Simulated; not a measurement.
Start of a relaxation, (101) slab as cut from the bulk (VN, P-6m2 (No. 187), (1 0 1) face):

```
CELL_PARAMETERS angstrom
2.71035 0.00000 0.00000
-1.35517 3.51867 0.00000
0.00000 0.00000 25.78338
ATOMIC_POSITIONS crystal
V 0.87083 0.74166 0.29089
N 0.15791 0.31582 0.30219
V 0.59333 0.18665 0.35871
N 0.88041 0.76082 0.37001
V 0.31582 0.63165 0.42653
N 0.60291 0.20581 0.43783
V 0.03832 0.07664 0.49435
N 0.32540 0.65081 0.50565
V 0.76082 0.52164 0.56217
N 0.04790 0.09580 0.57347
V 0.48332 0.96663 0.62999
N 0.77040 0.54080 0.64129
V 0.20581 0.41162 0.69781
N 0.49290 0.98579 0.70911
```

Method: DFT PBEsol, scalar-relativistic, plane waves, PAW. Cutoff 420 eV; k points 14×10×1 on the computed 14-atom cell (Γ-centred); Gaussian smearing, width 0.10 eV; no spin polarisation. The cell repeats along c with a dipole correction in the vacuum.

All atoms are free. The cell is fixed. Force threshold 0.02 eV/Å.

```tsv
step	E − E_final (eV)	largest force (eV/Å)
1	0.203	1.408
2	0.081	1.066
3	0.005	0.239
4	0.000	0.060
5	0.000	0.008
```

**Question.** What is the final structure?

**Answer.**
```yaml
crystal:
  lattice:
    - [2.71035, 0.00000, 0.00000]
    - [-1.35517, 3.51867, 0.00000]
    - [0.00000, 0.00000, 25.78338]
  atoms:
    - { symbol: V, position: [0.86865, 0.73705, 0.29417] }
    - { symbol: N, position: [0.15542, 0.31111, 0.30123] }
    - { symbol: V, position: [0.59373, 0.18742, 0.35854] }
    - { symbol: N, position: [0.87921, 0.75836, 0.36971] }
    - { symbol: V, position: [0.31563, 0.63128, 0.42672] }
    - { symbol: N, position: [0.60261, 0.20521, 0.43789] }
    - { symbol: V, position: [0.03801, 0.07601, 0.49447] }
    - { symbol: N, position: [0.32510, 0.65020, 0.50577] }
    - { symbol: V, position: [0.76031, 0.52062, 0.56226] }
    - { symbol: N, position: [0.04835, 0.09670, 0.57347] }
    - { symbol: V, position: [0.48391, 0.96782, 0.63058] }
    - { symbol: N, position: [0.76963, 0.53922, 0.64111] }
    - { symbol: V, position: [0.19924, 0.39851, 0.69674] }
    - { symbol: N, position: [0.50628, 0.01262, 0.70732] }
```

The reference crystal is a form of VN, which isn't its usual structure.

Cost: 1 run of about 12 core-minutes, on Intel Xeon Platinum 8488C (Sapphire Rapids) (shared hosts).